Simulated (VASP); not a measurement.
# NbCu3Te4 (P-43m) in VASP: single point with PBE

Aim: the single point of NbCu3Te4 with PBE.

Program: VASP 6.6.1. These are calculated values, not measurements. Logs are shortened: lines on timing, memory, paths and dates and some standing lists are left out, and cuts for length are marked.

## Step 1: The cell of the first run

It takes space group P-43m (No. 215, cubic). Conventional cell: a = 5.972 Å, b = 5.972 Å, c = 5.972 Å, α = 90.00°, β = 90.00°, γ = 90.00°. Within 3.5 Å of Nb (site symmetry -43m) lie 4 Te at 2.65 Å and 6 Cu at 2.99 Å. Within 3.4 Å of Cu (site symmetry -42m) lie 4 Te at 2.61 Å and 2 Nb at 2.99 Å. Te (site symmetry 3m) has 3 Cu at 2.61 Å and 1 Nb at 2.65 Å within 3.4 Å.

## Step 2: Single point, PBE

File INCAR:

```
SYSTEM = NbCu3Te4
  PREC = Accurate
  ENCUT = 520
  EDIFF = 1E-6
  ISMEAR = 0
  SIGMA = 0.1
  LREAL = Auto
  LASPH = .TRUE.
  NELM = 100
  ALGO = Fast
  ISIF = 2
  LWAVE = .FALSE.
  LCHARG = .FALSE.
  GGA = PE
  NBANDS = 84
  ISYM = 0
```

File KPOINTS:

```
Automatic mesh
0
Gamma
  2 2 2
  0.5 0.5 0.5
```

File POSCAR:

```
NbCu3Te4
1.0
   -5.9718835500      5.9718835500      0.0000000000
    0.0000000000      5.9718835500     -5.9718835500
   -5.9718835500      0.0000000000     -5.9718835500
Nb Cu Te
2 6 8
Direct
    0.5000000000      0.5000000000      0.5000000000
    0.0000000000      0.0000000000      0.0000000000
    0.7500000000      0.2500000000      0.2500000000
    0.2500000000      0.7500000000      0.7500000000
    0.7500000000      0.7500000000      0.2500000000
    0.2500000000      0.2500000000      0.7500000000
    0.2500000000      0.7500000000      0.2500000000
    0.7500000000      0.2500000000      0.7500000000
    0.6282438600      0.1152684200      0.6282438600
    0.1282438600      0.6152684200      0.1282438600
    0.6282438600      0.6282438600      0.6282438600
    0.1282438600      0.1282438600      0.1282438600
    0.1152684200      0.6282438600      0.6282438600
    0.6152684200      0.1282438600      0.1282438600
    0.6282438600      0.6282438600      0.1152684200
    0.1282438600      0.1282438600      0.6152684200
```

Potentials or basis: VASP PAW PBE potentials, release 64 (Nb_sv, Cu, Te).

Run with:

```sh
> cat potpaw_PBE.64/Nb_sv/POTCAR potpaw_PBE.64/Cu/POTCAR potpaw_PBE.64/Te/POTCAR > POTCAR
> mpirun -np 1 vasp_std > vasp.out
```

OUTCAR:

```text
SYSTEM = NbCu3Te4
   PREC = Accurate
   ENCUT = 520
   EDIFF = 1E-6
   ISMEAR = 0
   LREAL = Auto
   LASPH = .TRUE.
   NELM = 100
   ISIF = 2
   GGA = PE
   ISYM = 0

 ion  position               nearest neighbor table
   1  0.500  0.500  0.500-  11 2.65   9 2.65  13 2.65  15 2.65
   2  0.000  0.000  0.000-  12 2.65  10 2.65  14 2.65  16 2.65
   3  0.750  0.250  0.250-  12 2.61   9 2.61  15 2.61  14 2.61
   4  0.250  0.750  0.750-  11 2.61  10 2.61  16 2.61  13 2.61
   5  0.750  0.750  0.250-  11 2.61  10 2.61  14 2.61  15 2.61
   6  0.250  0.250  0.750-  12 2.61   9 2.61  13 2.61  16 2.61
[... 8 lines left out ...]
  15  0.628  0.628  0.115-   3 2.61   7 2.61   5 2.61   1 2.65
  16  0.128  0.128  0.615-   4 2.61   8 2.61   6 2.61   2 2.65

IMPORTANT INFORMATION: All symmetrisations will be switched off!
NOSYMM: (Re-)initialisation of all symmetry stuff for point group C_1.

----------------------------------------------------------------------------------------

                                     Primitive cell

  volume of cell :     425.9553

  direct lattice vectors                    reciprocal lattice vectors
    -5.971883550  5.971883550  0.000000000    -0.083725678  0.083725678  0.083725678
     0.000000000  5.971883550 -5.971883550     0.083725678  0.083725678 -0.083725678
    -5.971883550  0.000000000 -5.971883550    -0.083725678 -0.083725678 -0.083725678

  length of vectors
     8.445518709  8.445518709  8.445518709     0.145017128  0.145017128  0.145017128

  position of ions in fractional coordinates (direct lattice)
     0.500000000  0.500000000  0.500000000
     0.000000000  0.000000000  0.000000000
     0.750000000  0.250000000  0.250000000
     0.250000000  0.750000000  0.750000000
     0.750000000  0.750000000  0.250000000
     0.250000000  0.250000000  0.750000000
[... 8 lines left out ...]
     0.628243860  0.628243860  0.115268420
     0.128243860  0.128243860  0.615268420

  ion indices of the primitive-cell ions
   primitive index   ion index
                 1           1
                 2           2
                 3           3
                 4           4
                 5           5
                 6           6
[... 8 lines left out ...]
                15          15
                16          16

----------------------------------------------------------------------------------------

 KPOINTS: Automatic mesh

Automatic generation of k-mesh.
 Grid dimensions read from file:
 generate k-points for:    2    2    2

 Generating k-lattice:

  Cartesian coordinates                     Fractional coordinates (reciprocal lattice)
    -0.041862839  0.041862839  0.041862839     0.500000000  0.000000000  0.000000000
     0.041862839  0.041862839 -0.041862839     0.000000000  0.500000000  0.000000000
    -0.041862839 -0.041862839 -0.041862839     0.000000000  0.000000000  0.500000000

  Length of vectors
     0.072508564  0.072508564  0.072508564

  Shift w.r.t. Gamma in fractional coordinates (k-lattice)
     0.500000000  0.500000000  0.500000000

 Subroutine IBZKPT returns following result:
 ===========================================

 Found     16 irreducible k-points:

 Following reciprocal coordinates:
            Coordinates               Weight
  0.250000  0.250000  0.250000      2.000000
  0.250000  0.000000  0.000000      2.000000
  0.000000  0.000000 -0.250000      2.000000
  0.000000  0.250000  0.000000      2.000000
 -0.250000  0.250000  0.250000      2.000000
  0.250000 -0.250000  0.250000      2.000000
[... 8 lines left out ...]
  0.000000  0.250000  0.500000      2.000000
  0.500000  0.250000  0.000000      2.000000
   k-points           NKPTS =     16   k-points in BZ     NKDIM =     16   number of bands    NBANDS=     84
   number of dos      NEDOS =    301   number of ions     NIONS =     16
   total plane-waves  NPLWV = 262144
   dimension x,y,z NGX =    64 NGY =   64 NGZ =   64
   dimension x,y,z NGXF=   128 NGYF=  128 NGZF=  128
   ions per type =               2   6   8
   NGX,Y,Z   is equivalent  to a cutoff of  12.60, 12.60, 12.60 a.u.
   NGXF,Y,Z  is equivalent  to a cutoff of  25.20, 25.20, 25.20 a.u.
 SYSTEM =  NbCu3Te4
   PREC   = accura    normal or accurate (medium, high low for compatibility)
   ISTART =      0    job   : 0-new  1-cont  2-samecut
   ICHARG =      2    charge: 1-file 2-atom 10-const
   ISPIN  =      1    spin polarized calculation?
   LNONCOLLINEAR =      F non collinear calculations
   LSORBIT =      F    spin-orbit coupling
   LASPH  =      T    aspherical Exc in radial PAW
   ENCUT  =  520.0 eV  38.22 Ry    6.18 a.u.  15.70 15.70 15.70*2*pi/ulx,y,z
   NELM   =    100;   NELMIN=  2; NELMDL= -5     # of ELM steps
   EDIFF  = 0.1E-05   stopping-criterion for ELM
   LREAL  =      T    real-space projection
   EDIFFG = 0.1E-04   stopping-criterion for IOM
   NSW    =      0    number of steps for IOM
   IBRION =     -1    ionic relax: 0-MD 1-quasi-New 2-CG
   NFREE  =      0    steps in history (QN), initial steepest desc. (CG)
   ISIF   =      2    stress and relaxation
   ISYM   =      0    0-nonsym 1-usesym 2-fastsym
   POTIM  = 0.5000    time-step for ionic-motion
   TEBEG  =    0.0;   TEEND  =   0.0 temperature during run
   PSTRESS=    0.0 pullay stress
   NELECT =     140.0000    total number of electrons
   NUPDOWN=      -1.0000    fix difference up-down
   EMIN   =  10.00;   EMAX   =-10.00  energy-range for DOS
   EFERMI =   0.00;   METHOD = LEGACY
   ISMEAR =     0;   SIGMA  =   0.10  broadening in eV -4-tet -1-fermi 0-gaus
   EFERMI_NEDOS =   21; number of points for ismear=-14 and -15
   IALGO  =     68    algorithm
   IMIX   =      4    mixing-type and parameters
     AMIX     =   0.40;   BMIX     =  1.00
     AMIX_MAG =   1.60;   BMIX_MAG =  1.00
  volume/ion in A,a.u.               =      26.62       179.66
  Fermi-wavevector in a.u.,A,eV,Ry     =   1.129786  2.134986 17.366699  1.276416
  Thomas-Fermi vector in A             =   2.266480
   LORBIT       =      0    0 simple, 1 ext, 2 COOP (PROOUT), +10 PAW based schemes
   GGA     = PE    functional components
   LHFCALC =     F    Hartree Fock is set to
   AEXX    =    0.0000 exact exchange contribution
   IVDW    =     0    specifies the selected vdW correction
   LEPSILON=     F    determine dielectric tensor
   LRPA    =     F    only Hartree local field effects (RPA)
 non-spin polarized calculation
 RMM-DIIS sequential band-by-band and
 Gauss-broadening in eV      SIGMA  =   0.10
  energy-cutoff  :      520.00
  volume of cell :      425.96
 maximum number of plane-waves:     11480
 NGX is ok and might be reduce to    64
   NGX = 31   NGY = 31   NGZ = 31

 number of electron     140.0000023 magnetization

 Free energy of the ion-electron system (eV)
  ---------------------------------------------------
  ext. energy  EPLUGINS =         0.00000000
  ---------------------------------------------------
  free energy    TOTEN  =       -72.67965745 eV

  energy without entropy =      -72.67965745  energy(sigma->0) =      -72.67965745

 E-fermi :   5.4793     XC(G=0):  -9.3676

 val. band max:        4.8977321854   @ k =   0.0000   0.2500   0.0000
 cond. band min:       6.3074617968   @ k =   0.0000   0.2500   0.5000
 fundamental gap:      1.4097296114
 Fermi energy:         5.4793274841

 k-point     1 :       0.2500    0.2500    0.2500
  band No.  band energies     occupation
      1     -50.0012      2.00000
      2     -50.0012      2.00000
      3     -26.1084      2.00000
      4     -26.1084      2.00000
      5     -26.1084      2.00000
      6     -26.1078      2.00000
[... 74 lines left out ...]
     81       8.4234      0.00000
     82       8.5608      0.00000

 k-point     2 :       0.2500    0.0000    0.0000
  band No.  band energies     occupation
      1     -50.0012      2.00000
      2     -50.0012      2.00000
      3     -26.1084      2.00000
      4     -26.1084      2.00000
      5     -26.1084      2.00000
      6     -26.1078      2.00000
[... 74 lines left out ...]
     81       8.4196      0.00000
     82       8.5717      0.00000
[... 1103 lines left out ...]
     81       9.1793      0.00000
     82       9.1975      0.00000

 k-point    16 :       0.5000    0.2500    0.0000
  band No.  band energies     occupation
      1     -50.0012      2.00000
      2     -50.0012      2.00000
      3     -26.1084      2.00000
      4     -26.1084      2.00000
      5     -26.1084      2.00000
      6     -26.1078      2.00000
[... 74 lines left out ...]
     81       9.1723      0.00000
     82       9.1816      0.00000
 [bands above 82 left out]

------------------------ aborting loop because EDIFF is reached ----------------------------------------

  FORCE on cell =-STRESS in cart. coord.  units (eV):
  Direction    XX          YY          ZZ          XY          YZ          ZX
  --------------------------------------------------------------------------------------
  -------------------------------------------------------------------------------------
  Total        2.8645190      2.8646054      2.8645097     -0.0002504     -0.0002225      0.0002381
  in kB       10.7745293     10.7748543     10.7744940     -0.0009418     -0.0008369      0.0008954
  external PRESSURE =      10.7746259 kB  Pullay stress =       0.0000000 kB

 VOLUME and BASIS-vectors are now :
 -----------------------------------------------------------------------------
  energy-cutoff  :      520.00
  volume of cell :      425.96
      direct lattice vectors                 reciprocal lattice vectors
    -5.971883550  5.971883550  0.000000000    -0.083725678  0.083725678  0.083725678
     0.000000000  5.971883550 -5.971883550     0.083725678  0.083725678 -0.083725678
    -5.971883550  0.000000000 -5.971883550    -0.083725678 -0.083725678 -0.083725678

 POSITION                                       TOTAL-FORCE (eV/Angst)
 -----------------------------------------------------------------------------------
     -5.97188      5.97188     -5.97188         0.000021     -0.000015      0.000014
      0.00000      0.00000      0.00000         0.000003      0.000022     -0.000012
     -5.97188      5.97188     -2.98594        -0.000010      0.000007     -0.000022
     -5.97188      5.97188     -8.95783        -0.000008     -0.000000     -0.000002
     -5.97188      8.95783     -5.97188        -0.000012      0.000002     -0.000009
     -5.97188      2.98594     -5.97188        -0.000009      0.000008     -0.000005
[... 8 lines left out ...]
     -4.44017      7.50360     -4.44017         0.105693      0.105682      0.105687
     -4.44017      1.53171     -4.44017         0.105685      0.105664      0.105690
 -----------------------------------------------------------------------------------
    total drift:                                0.000105     -0.000029      0.000045

  FREE ENERGIE OF THE ION-ELECTRON SYSTEM (eV)
  ---------------------------------------------------
  free  energy   TOTEN  =       -72.6796574459 eV

  energy  without entropy=      -72.6796574459  energy(sigma->0) =      -72.67965745
```

It took 29 min on 1 thread of Intel Xeon 6975P-C (Granite Rapids), shared host; peak memory 0.77 GiB.

Results:

| Quantity | Value |
| --- | --- |
| Free energy | -72.6797 eV |
| Pressure | 1.1 GPa |
| Largest force | 0.183 eV/Å |
| Band gap on the k mesh | 1.41 eV |

Forces in eV/Å, atoms in the order of the input:
```
Nb   0.000  0.000  0.000
Nb   0.000  0.000  0.000
Cu   0.000  0.000  0.000
Cu   0.000  0.000  0.000
Cu   0.000  0.000  0.000
Cu   0.000  0.000  0.000
Cu   0.000  0.000  0.000
Cu   0.000  0.000  0.000
Te  -0.106 -0.106  0.106
Te  -0.106 -0.106  0.106
Te  -0.106  0.106 -0.106
Te  -0.106  0.106 -0.106
Te   0.106 -0.106 -0.106
Te   0.106 -0.106 -0.106
Te   0.106  0.106  0.106
Te   0.106  0.106  0.106
```

Levels at points of the mesh, in eV from the valence-band top:
```tsv
k point	band 66	band 67	band 68	band 69	band 70	band 71	band 72	band 73	band 74	band 75
(0.25, 0.25, 0.25)	-0.17	-0.17	-0.11	-0.11	0.00	1.60	1.60	1.61	1.92	1.92
```

Caveat: spin-orbit coupling is left out, which moves the levels of the heavy elements; a shifted mesh leaves out Γ, where band edges can lie.
